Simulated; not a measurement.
**InGa₃N₄: how the energy converges with the cutoff**

InGa₃N₄, P1, a = 3.246 Å, b = 3.283 Å, c = 10.830 Å, α, β, γ = 90.5°, 89.3°, 119.0°. The program: PBE, PAW, cutoff varied, Γ-centred 8×8×2 mesh on 8 atoms, Gaussian smearing 0.02 eV; no spin polarisation. Single points at one geometry with displaced atoms, the cutoff alone changed; ΔE is the energy at zero smearing over the run at 600 eV. The runs up to 350 eV lie under the cutoff recommended for these PAW datasets.

| cutoff (eV) | ΔE (meV/atom) |
| --- | --- |
| 200 | 5850.03 |
| 250 | ? |
| 300 | 181.24 |
| 350 | 36.85 |
| 420 | 3.73 |

Question: Assume ΔE falls exponentially with the cutoff, fit y = ln ΔE against x, the cutoff in eV, to the other rows, and predict the missing value.

Answer: y = 8.674, 5.200, 3.607, 1.316. Means x = 317.5, y = 4.6992; Σ(Δx)² = 25675, ΣΔxΔy = -858.1; the slope is their ratio. y = 15.31 − 0.03342 x, a factor of ten per 69 eV. At 250 eV this gives ΔE = 1048.38 meV/atom. The run gave 1069.86, a ratio of 0.98. The decay is steady over these rows.

6 further runs of this set didn't finish or converge.

Cost: 6 runs of about 4.1 core-minutes in all, on Intel Xeon Processor @ 2.50GHz (Skylake/Cascade Lake) (shared hosts).